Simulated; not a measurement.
**Zn6B3HO11 — ⁶⁷Zn NMR of the central transition**

Cell: a computed structure from the Materials Project (it need not be an observed phase).

```
CELL_PARAMETERS angstrom
4.14842 2.39509 8.80282
-4.14842 2.39509 8.80282
0.00000 -4.79018 8.80282
ATOMIC_POSITIONS crystal
Zn 0.86196 0.41461 0.80898
Zn 0.41461 0.80898 0.86196
Zn 0.80898 0.86196 0.41461
Zn 0.14388 0.57372 0.19497
Zn 0.57372 0.19497 0.14388
Zn 0.19497 0.14388 0.57372
Zn 0.91461 0.36196 0.30899
Zn 0.30899 0.91461 0.36196
Zn 0.36196 0.30899 0.91461
Zn 0.07372 0.64388 0.69497
Zn 0.69497 0.07372 0.64388
Zn 0.64388 0.69497 0.07372
B 0.77173 0.24932 0.72857
B 0.24932 0.72857 0.77173
B 0.72857 0.77173 0.24932
B 0.22857 0.74931 0.27173
B 0.74931 0.27173 0.22857
B 0.27173 0.22857 0.74931
H 0.74134 0.74134 0.74134
H 0.24134 0.24134 0.24134
O 0.70066 0.70066 0.70066
O 0.29505 0.29505 0.29505
O 0.20066 0.20066 0.20066
O 0.79505 0.79505 0.79505
O 0.10460 0.39521 0.75017
O 0.39521 0.75017 0.10460
O 0.75017 0.10460 0.39521
O 0.89521 0.60460 0.25017
O 0.60460 0.25017 0.89521
O 0.25017 0.89521 0.60460
O 0.91054 0.27538 0.69871
O 0.27538 0.69871 0.91054
O 0.69871 0.91054 0.27538
O 0.09067 0.72285 0.30011
O 0.72285 0.30011 0.09067
O 0.30011 0.09067 0.72285
O 0.77538 0.41054 0.19871
O 0.19871 0.77538 0.41054
O 0.41054 0.19871 0.77538
O 0.22285 0.59067 0.80011
O 0.80011 0.22285 0.59067
O 0.59067 0.80011 0.22285
```

Sites (sets of like atoms) are named by element and the number of their first atom in this list.

All values are calculated (DFT, PBE, plane waves and PAW, scalar-relativistic, 420 eV cutoff, Γ-centred 3×3×3 k-points, Fermi–Dirac smearing 0.02 eV), not measured.

⁶⁷Zn has I = 5/2 and Q = 122.0 mb (Pyykkö 2018); at 16.4 T its Larmor frequency is ν₀ = 43.8 MHz. Only the quadrupole interaction is simulated: positions count from each site's isotropic chemical shift, and J coupling is left out, as are shift anisotropy and dipolar coupling, which fast spinning averages.

Simulated pattern of one Zn site (fast magic-angle spinning, Gaussian broadening 0.2 kHz):

| offset (kHz) | height |
| --- | --- |
| -5.712 | 0 |
| -5.459 | 5 |
| -5.206 | 9 |
| -4.954 | 9 |
| -4.701 | 9 |
| -4.448 | 12 |
| -4.195 | 27 |
| -3.942 | 32 |
| -3.690 | 36 |
| -3.437 | 42 |
| -3.184 | 61 |
| -2.931 | 100 |
| -2.678 | 77 |
| -2.426 | 70 |
| -2.173 | 71 |
| -1.920 | 80 |
| -1.667 | 96 |
| -1.414 | 72 |
| -1.161 | 59 |
| -0.909 | 52 |
| -0.656 | 47 |
| -0.403 | 42 |
| -0.150 | 15 |
| 0.103 | 0 |

Problem. Which |C_Q| and η does the pattern imply?

Solution. The pattern spans 5.28 kHz before broadening and its centre of gravity is at -2.27 kHz, which fixes P_Q; the places of the horns and steps fix η. That gives P_Q = 4.07 MHz, |C_Q| = 3.92 MHz and η = 0.50, the values that the calculation gives site Zn1 (4 O at 1.96–2.03 Å; also 3 O at 3.24–3.33 Å). The other sites have |C_Q| = 7.76 MHz. The sign of C_Q can't be read from the pattern.

Timing: the run behind this (42 atoms in its input) took 2.6 min of wall time on one thread of Arm Neoverse V1. Launch command: `dft run input.yaml --threads 1 --pin off --max-ram 2560MiB --backend cpu --events-out ev --progress --plain --runs-dir out`. The host was shared, and the program was a development build.
